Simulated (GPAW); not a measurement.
Crystal: C.

```
C
1.0
     0.00000    1.78340    1.78340
     1.78340    0.00000    1.78340
     1.78340    1.78340    0.00000
C
2
Cartesian
  1.5249 1.7105 1.5709
  2.9336 2.7480 2.8876
```

This isn't the form of C at room conditions, which is graphite.

The cell isn't the ideal one: all atoms moved at random, sigma 0.25 Å a component.

| Quantity | Value |
| --- | --- |
| Program | GPAW 26.7.0 |
| Task | relaxation of the atoms |
| Functional | PBE |
| Dispersion | D4 |
| Potentials or basis | GPAW PAW data sets (gpaw-data 1.2.1) |
| Cutoff | 800 eV |
| Basis | pw |
| k mesh | 11 × 11 × 11 |
| Occupations | fermi-dirac, width 0.05 eV |
| Spin | no spin polarisation |

At the start: volume 5.67 Å³/atom.

Task: Where does the relaxation end?

Result: Over 8 steps the energy falls by 1906.2 meV/atom; space group Fd-3m (No. 227, to 0.05 Å).

The path:
```
step  energy change (eV)  largest force (eV/Å)
   1              0.0000               15.7347
   2             -1.5280                5.6511
   3             -1.7620                5.5333
   4             -3.7627                2.0055
   5             -3.7797                1.5525
   6             -3.8122                0.1367
   7             -3.8125                0.0301
   8             -3.8125                0.0010
```

Final structure:
```xyz
2
Lattice="0.0000 1.7834 1.7834 1.7834 0.0000 1.7834 1.7834 1.7834 0.0000" Properties=species:S:1:pos:R:3 pbc="T T T"
C     1.7834    1.7834    1.7834
C     2.6751    2.6751    2.6751
```

Caveat: the real-space grid changes only in steps as the cell moves.

The PBE+D4 relaxation behind this (2 atoms in its input) needed 11 min of wall time on one thread of Intel Xeon 6975P-C (Granite Rapids). The host was shared with other jobs, which can slow a run.
